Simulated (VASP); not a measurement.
Set up this calculation in VASP 6.6.1, as the native input.

```yaml
Task: single point
Functional: PBE
Potentials_or_basis: VASP PAW PBE potentials, release 64 (Nb_sv, Sr_sv, O)
Cutoff: 520 eV
k_mesh: 7 × 7 × 7
Occupations: fermi-dirac, width 0.05 eV
Spin: no spin polarisation
Further_INCAR_settings: ALGO = Normal; EDIFF = 1e-07; NBANDS = 28
```

The structure of SrNbO3 lies in POSCAR:

```
SrNbO3
1.0
    4.0696897567      0.0000000000      0.0000000000
    0.0000000000      4.0696897567      0.0000000000
    0.0000000000      0.0000000000      4.0696897567
Nb Sr O
1 1 3
Direct
    0.0000000000      0.0000000000      0.0000000000
    0.5000000000      0.5000000000      0.5000000000
    0.5000000000      0.0000000000      0.0000000000
    0.0000000000      0.0000000000      0.5000000000
    0.0000000000      0.5000000000      0.0000000000
```

The cell comes from a database or a generator and needn't be the stable form of this composition.

One way to write it, as run:

INCAR

```
PREC = Accurate
ENCUT = 520
EDIFF = 1E-7
ISMEAR = -1
SIGMA = 0.05
LREAL = F
LASPH = T
NELM = 60
ALGO = Normal
ISIF = 2
LWAVE = F
LCHARG = F
GGA = PE
NBANDS = 28
```

KPOINTS

```
Automatic mesh
0
Gamma
  7 7 7
```

Potentials or basis: VASP PAW PBE potentials, release 64 (Nb_sv, Sr_sv, O).

The run is started by

```console
$ cat potpaw_PBE.64/Nb_sv/POTCAR potpaw_PBE.64/Sr_sv/POTCAR potpaw_PBE.64/O/POTCAR > POTCAR
$ mpirun -np 1 vasp_std > vasp.out
```

It gave:

| Item | Value |
| --- | --- |
| Pressure | -1.2 GPa |
| Band gap on the k mesh | none (metal or under the smearing width) |

Caveat: an odd number of electrons without spin polarisation forces a metal; a magnetic or distorted state may lie lower.

It took 20 s on 1 thread of Intel(R) Xeon(R) 6975P-C (Granite Rapids) (shared host), peak memory 0.18 GiB.
